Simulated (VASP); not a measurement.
# ZnO: self-consistent run

ZnO, P3m1 (no. 156), 4 atoms in the cell. OptB88-vdW; PAW potentials Zn, O (PBE set).

The cell is changed on purpose: last atom moved by 0.05 Å along z, cell strained by +1.0% along z.

What the run is for: forces.

## Input

INCAR:
```
SYSTEM = ZnO
  GGA = BO
  LUSE_VDW = .True.
  AGGAC = 0.0
  PARAM1 = 0.1833333333
  PARAM2 = 0.22
  ISMEAR = 0
  SIGMA = 0.03
  LWAVE = .False.
  LCHARG = .False.
  ISIF = 2
  PREC = Accurate
  LASPH = .True.
  LREAL = .False.
  ALGO = Normal
  EDIFF = 1E-8
  NELM = 120
  GGA_COMPAT = .False.
  ENCUT = 840
  EFERMI = MIDGAP
  KPAR = 2
  NBANDS = 42
  ADDGRID = .False.
```

KPOINTS:
```
Automatic mesh
0
Gamma
  15 15 6
  0 0 0
```

POSCAR:
```
ZnO
1.0
    3.2879671587      0.0000000000      0.0000000000
   -1.6439835793      2.8474630862      0.0000000000
    0.0000000000      0.0000000000      7.2017457635
Zn O
2 2
Direct
    0.0000000000      0.0000000000      0.2500000000
    0.0000000000      0.0000000000      0.7500000000
    0.6666666700      0.3333333300      0.7500000000
    0.3333333300      0.6666666700      0.2570121900
```

Commands:
```
cat potpaw_PBE.64/Zn/POTCAR potpaw_PBE.64/O/POTCAR > POTCAR
mpirun -np 2 vasp_std > vasp.out
```

## Result

- Pressure (GPa): -1.40
- Gap on the mesh (eV): 0.839
- Fermi level (eV): -0.695

Levels at the zone centre (eV from the valence top there):

| 1 | 2 | 3 |
|---|---|---|
| 0.000 | 0.000 | 0.839 |

The largest force is 0.102 eV/A.

VASP 6.6.1 took 526 s on 2 cores (Intel Xeon Platinum 8259CL @ 2.50GHz (Skylake/Cascade Lake)), a shared host.
